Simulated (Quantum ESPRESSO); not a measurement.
# Fe (P-1) in Quantum ESPRESSO: reference runs

Reference runs on Fe: the cell as given.

Everything below comes from runs of Quantum ESPRESSO 7.5. Logs are shortened: lines on timing, memory, paths and dates and some standing lists are left out, and cuts for length are marked.

## (1) The crystal as given

The typed cell holds 2 atoms: a = 2.490 Å, b = 2.578 Å, c = 3.593 Å, α = 90.35°, β = 87.77°, γ = 94.92°.

This isn't the form of Fe at room conditions, which is bcc.

## (2) Single point, PBE, collinear spin, ferromagnetic start

Contents of pw.in:

```
&CONTROL
  calculation = 'scf'
  prefix = 'pwscf'
  outdir = './tmp'
  pseudo_dir = './pseudo'
  tprnfor = .true.
  tstress = .true.
  disk_io = 'nowf'
/
&SYSTEM
  ibrav = 0
  nat = 2
  ntyp = 1
  ecutwfc = 64
  ecutrho = 782
  nbnd = 27
  occupations = 'smearing'
  smearing = 'fd'
  degauss = 0.00367493
  nspin = 2
  starting_magnetization(1) = 0.1875
/
&ELECTRONS
  conv_thr = 4d-10
  electron_maxstep = 120
  mixing_beta = 0.3
/
ATOMIC_SPECIES
Fe    55.8450 Fe.pbe-spn-kjpaw_psl.0.2.1.UPF
CELL_PARAMETERS angstrom
   0.0488511500   -1.8355464100   -1.6820013200
  -0.0067295700    1.8981748400   -1.7446297500
   3.5926021900   -0.0555807100   -0.0421215800
ATOMIC_POSITIONS crystal
Fe     0.5022680100    0.4784292100    0.5015415100
Fe     0.9977319900    0.0215707900    0.9984584900
K_POINTS automatic
11 10 7 0 0 0
```

Potentials or basis: SSSP 1.3 efficiency PBE.

Command:

```sh
$ OMP_NUM_THREADS=1 pw.x -in pw.in > pw.out
```

pw.out:

```text
This program is part of the open-source Quantum ESPRESSO suite
     for quantum simulation of materials; please cite
         "P. Giannozzi et al., J. Phys.:Condens. Matter 21 395502 (2009);
         "P. Giannozzi et al., J. Phys.:Condens. Matter 29 465901 (2017);
         "P. Giannozzi et al., J. Chem. Phys. 152 154105 (2020);
     in publications or presentations arising from this work. More details at

     file Fe.pbe-spn-kjpaw_psl.0.2.1.UPF: wavefunction(s)  3D renormalized
     Message from routine setup:
     using ibrav=0 with symmetry is DISCOURAGED, use correct ibrav instead

     G-vector sticks info
     --------------------
     sticks:   dense  smooth     PW     G-vecs:    dense   smooth      PW
     Sum        1417     461    143                57263    10707    1871

     Using Slab Decomposition

     bravais-lattice index     =            0
     lattice parameter (alat)  =       4.7057  a.u.
     unit-cell volume          =     154.9838 (a.u.)^3
     number of atoms/cell      =            2
     number of atomic types    =            1
     number of electrons       =        32.00
     number of Kohn-Sham states=           27
     kinetic-energy cutoff     =      64.0000  Ry
     charge density cutoff     =     782.0000  Ry
     scf convergence threshold =      4.0E-10
     mixing beta               =       0.3000
     number of iterations used =            8  plain     mixing
     Exchange-correlation= SLA  PW   PBX  PBC
                           (   1   4   3   4   0   0   0)

     celldm(1)=   4.705663  celldm(2)=   0.000000  celldm(3)=   0.000000
     celldm(4)=   0.000000  celldm(5)=   0.000000  celldm(6)=   0.000000

     crystal axes: (cart. coord. in units of alat)
               a(1) = (   0.019618  -0.737129  -0.675467 )
               a(2) = (  -0.002702   0.762280  -0.700618 )
               a(3) = (   1.442737  -0.022320  -0.016915 )

     reciprocal axes: (cart. coord. in units 2 pi/alat)
               b(1) = ( -0.019183 -0.679617 -0.739356 )
               b(2) = (  0.001753  0.654968 -0.714707 )
               b(3) = (  0.693391  0.010468  0.008715 )

     PseudoPot. # 1 for Fe read from file:
     Fe.pbe-spn-kjpaw_psl.0.2.1.UPF
     Pseudo is Projector augmented-wave + core cor, Zval = 16.0
     Generated using "atomic" code by A. Dal Corso  v.5.0.99 svn rev. 10869
     Shape of augmentation charge: PSQ
     Using radial grid of 1191 points,  6 beta functions with:
                l(1) =   0
                l(2) =   0
                l(3) =   1
                l(4) =   1
                l(5) =   2
                l(6) =   2
     Q(r) pseudized with 0 coefficients

     atomic species   valence    mass     pseudopotential
     Fe               16.00    55.84500     Fe( 1.00)

     Starting magnetic structure
     atomic species   magnetization
     Fe              0.188

      2 Sym. Ops., with inversion, found ( 1 have fractional translation)

   Cartesian axes

     site n.     atom                  positions (alat units)
         1        Fe     tau(   1) = (   0.7321530  -0.0167341  -0.6829456  )
         2        Fe     tau(   2) = (   1.4600282  -0.7413001  -0.7059376  )

     number of k points=   386  Fermi-Dirac smearing, width (Ry)=  0.0037

     Number of k-points >= 100: set verbosity='high' to print them.

     Dense  grid:    57263 G-vectors     FFT dimensions: (  48,  48,  64)

     Smooth grid:    10707 G-vectors     FFT dimensions: (  24,  30,  36)

     Check: negative core charge=   -0.000023
     Generating pointlists ...
     new r_m :   0.3973 (alat units)  1.8694 (a.u.) for type    1

     Initial potential from superposition of free atoms

     starting charge      31.9991, renormalised to      32.0000
     Starting wfcs are   26 randomized atomic wfcs +    1 random wfcs

     Self-consistent Calculation

     iteration #  1     ecut=    64.00 Ry     beta= 0.30
     Davidson diagonalization with overlap
     ethr =  1.00E-02,  avg # of iterations =  4.1

     Threshold (ethr) on eigenvalues was too large:
     Diagonalizing with lowered threshold

     Davidson diagonalization with overlap
     ethr =  1.37E-04,  avg # of iterations =  3.9

     total energy              =    -658.48235452 Ry
     estimated scf accuracy    <       0.04293694 Ry

     total magnetization       =     5.07 Bohr mag/cell
     absolute magnetization    =     5.10 Bohr mag/cell

     iteration #  2     ecut=    64.00 Ry     beta= 0.30
     Davidson diagonalization with overlap
     ethr =  1.34E-04,  avg # of iterations =  1.2

     negative rho (up, down):  0.000E+00 3.284E-06

     total energy              =    -658.49570734 Ry
     estimated scf accuracy    <       0.01070737 Ry

     total magnetization       =     5.08 Bohr mag/cell
     absolute magnetization    =     5.13 Bohr mag/cell

     iteration #  3     ecut=    64.00 Ry     beta= 0.30
     Davidson diagonalization with overlap
     ethr =  3.35E-05,  avg # of iterations =  1.3

     negative rho (up, down):  0.000E+00 1.051E-04

     total energy              =    -658.50461318 Ry
     estimated scf accuracy    <       0.00547245 Ry

     total magnetization       =     5.02 Bohr mag/cell
     absolute magnetization    =     5.09 Bohr mag/cell

     iteration #  4     ecut=    64.00 Ry     beta= 0.30
     Davidson diagonalization with overlap
     ethr =  1.71E-05,  avg # of iterations =  2.3

     negative rho (up, down):  0.000E+00 1.063E-04

     total energy              =    -658.50661019 Ry
     estimated scf accuracy    <       0.00034626 Ry

     total magnetization       =     4.85 Bohr mag/cell
     absolute magnetization    =     5.01 Bohr mag/cell

     iteration #  5     ecut=    64.00 Ry     beta= 0.30
     Davidson diagonalization with overlap
     ethr =  1.08E-06,  avg # of iterations =  4.0

     negative rho (up, down):  0.000E+00 9.932E-05

     total energy              =    -658.50688190 Ry
     estimated scf accuracy    <       0.00018919 Ry

     total magnetization       =     4.80 Bohr mag/cell
     absolute magnetization    =     4.98 Bohr mag/cell

     iteration #  6     ecut=    64.00 Ry     beta= 0.30
     Davidson diagonalization with overlap
     ethr =  5.91E-07,  avg # of iterations =  2.0

     negative rho (up, down):  0.000E+00 9.424E-05

     total energy              =    -658.50704263 Ry
     estimated scf accuracy    <       0.00005465 Ry

     total magnetization       =     4.74 Bohr mag/cell
     absolute magnetization    =     4.93 Bohr mag/cell

     iteration #  7     ecut=    64.00 Ry     beta= 0.30
     Davidson diagonalization with overlap
     ethr =  1.71E-07,  avg # of iterations =  1.7

     negative rho (up, down):  0.000E+00 9.246E-05

     total energy              =    -658.50713625 Ry
     estimated scf accuracy    <       0.00001896 Ry

     total magnetization       =     4.70 Bohr mag/cell
     absolute magnetization    =     4.89 Bohr mag/cell

     iteration #  8     ecut=    64.00 Ry     beta= 0.30
     Davidson diagonalization with overlap
     ethr =  5.92E-08,  avg # of iterations =  1.3

     negative rho (up, down):  0.000E+00 9.204E-05

     total energy              =    -658.50720145 Ry
     estimated scf accuracy    <       0.00000959 Ry

     total magnetization       =     4.67 Bohr mag/cell
     absolute magnetization    =     4.86 Bohr mag/cell

     iteration #  9     ecut=    64.00 Ry     beta= 0.30
     Davidson diagonalization with overlap
     ethr =  3.00E-08,  avg # of iterations =  2.0

     negative rho (up, down):  0.000E+00 9.082E-05

     total energy              =    -658.50721953 Ry
     estimated scf accuracy    <       0.00000458 Ry

     total magnetization       =     4.66 Bohr mag/cell
     absolute magnetization    =     4.85 Bohr mag/cell

     iteration # 10     ecut=    64.00 Ry     beta= 0.30
     Davidson diagonalization with overlap
     ethr =  1.43E-08,  avg # of iterations =  2.0

     negative rho (up, down):  0.000E+00 9.072E-05

     total energy              =    -658.50724171 Ry
     estimated scf accuracy    <       0.00000037 Ry

     total magnetization       =     4.64 Bohr mag/cell
     absolute magnetization    =     4.82 Bohr mag/cell

     iteration # 11     ecut=    64.00 Ry     beta= 0.30
     Davidson diagonalization with overlap
     ethr =  1.17E-09,  avg # of iterations =  3.1

     negative rho (up, down):  0.000E+00 9.046E-05

     total energy              =    -658.50724847 Ry
     estimated scf accuracy    <       0.00000019 Ry

     total magnetization       =     4.64 Bohr mag/cell
     absolute magnetization    =     4.82 Bohr mag/cell

     iteration # 12     ecut=    64.00 Ry     beta= 0.30
     Davidson diagonalization with overlap
     ethr =  5.85E-10,  avg # of iterations =  1.6

     negative rho (up, down):  0.000E+00 9.054E-05

     total energy              =    -658.50725222 Ry
     estimated scf accuracy    <       0.00000002 Ry

     total magnetization       =     4.64 Bohr mag/cell
     absolute magnetization    =     4.82 Bohr mag/cell

     iteration # 13     ecut=    64.00 Ry     beta= 0.30
     Davidson diagonalization with overlap
     ethr =  5.41E-11,  avg # of iterations =  2.3

     negative rho (up, down):  0.000E+00 9.049E-05

     total energy              =    -658.50725383 Ry
     estimated scf accuracy    <          7.4E-09 Ry

     total magnetization       =     4.64 Bohr mag/cell
     absolute magnetization    =     4.82 Bohr mag/cell

     iteration # 14     ecut=    64.00 Ry     beta= 0.30
     Davidson diagonalization with overlap
     ethr =  2.32E-11,  avg # of iterations =  2.0

     negative rho (up, down):  0.000E+00 9.051E-05

     total energy              =    -658.50725468 Ry
     estimated scf accuracy    <          1.6E-09 Ry

     total magnetization       =     4.64 Bohr mag/cell
     absolute magnetization    =     4.82 Bohr mag/cell

     iteration # 15     ecut=    64.00 Ry     beta= 0.30
     Davidson diagonalization with overlap
     ethr =  4.96E-12,  avg # of iterations =  1.7

     negative rho (up, down):  0.000E+00 9.051E-05

     total energy              =    -658.50725509 Ry
     estimated scf accuracy    <          7.9E-10 Ry

     total magnetization       =     4.64 Bohr mag/cell
     absolute magnetization    =     4.82 Bohr mag/cell

     iteration # 16     ecut=    64.00 Ry     beta= 0.30
     Davidson diagonalization with overlap
     ethr =  2.46E-12,  avg # of iterations =  2.0

     negative rho (up, down):  0.000E+00 9.053E-05

     Magnetic moment per site  (integrated on atomic sphere of radius R)
     atom   1 (R=0.397)  charge= 14.2574  magn=  2.3382
     atom   2 (R=0.397)  charge= 14.2574  magn=  2.3382

     End of self-consistent calculation

     Number of k-points >= 100: set verbosity='high' to print the bands.

     the Fermi energy is    18.1085 ev

!    total energy              =    -658.50725548 Ry
     total all-electron energy =     -5091.100326 Ry
     estimated scf accuracy    <          6.4E-11 Ry
     smearing contrib. (-TS)   =      -0.00160743 Ry
     internal energy E=F+TS    =    -658.50564805 Ry

     The total energy is F=E-TS. E is the sum of the following terms:
     one-electron contribution =    -221.80589562 Ry
     hartree contribution      =     131.86892894 Ry
     xc contribution           =     -69.68178269 Ry
     ewald contribution        =    -346.58441243 Ry
     one-center paw contrib.   =    -152.30248626 Ry

     total magnetization       =     4.64 Bohr mag/cell
     absolute magnetization    =     4.82 Bohr mag/cell

     convergence has been achieved in  16 iterations

     negative rho (up, down):  0.000E+00 9.053E-05

     Forces acting on atoms (cartesian axes, Ry/au):

     atom    1 type  1   force =    -0.00354818    0.01961236   -0.01273525
     atom    2 type  1   force =     0.00354818   -0.01961236    0.01273525

     Total force =     0.033449     Total SCF correction =     0.000023

     Computing stress (Cartesian axis) and pressure

     negative rho (up, down):  0.000E+00 9.053E-05
          total   stress  (Ry/bohr**3)                   (kbar)     P=       26.76
   0.00033856   0.00009839   0.00005448           49.80       14.47        8.01
   0.00009839   0.00053439   0.00006248           14.47       78.61        9.19
   0.00005448   0.00006248  -0.00032721            8.01        9.19      -48.13

=------------------------------------------------------------------------------=
   JOB DONE.
=------------------------------------------------------------------------------=
```

It took 4.5 min on 1 thread of AMD EPYC 9R45 (Zen 5), shared host; peak memory 0.67 GiB.

What came out:

```
Free energy                                           : -8959.4476 eV
Pressure                                              : 2.7 GPa
Largest force                                         : 0.608 eV/Å
Band gap on the k mesh                                : none (metal or under the smearing width)
Net moment                                            : 4.64 μB per cell
Absolute moment                                       : 4.82 μB per cell
Site moments                                          : Fe +2.34 μB
Valence electrons inside the program's atomic spheres : Fe 14.26
```

Forces in eV/Å, atoms in the order of the input:
```
Fe  -0.091  0.504 -0.327
Fe   0.091 -0.504  0.327
```
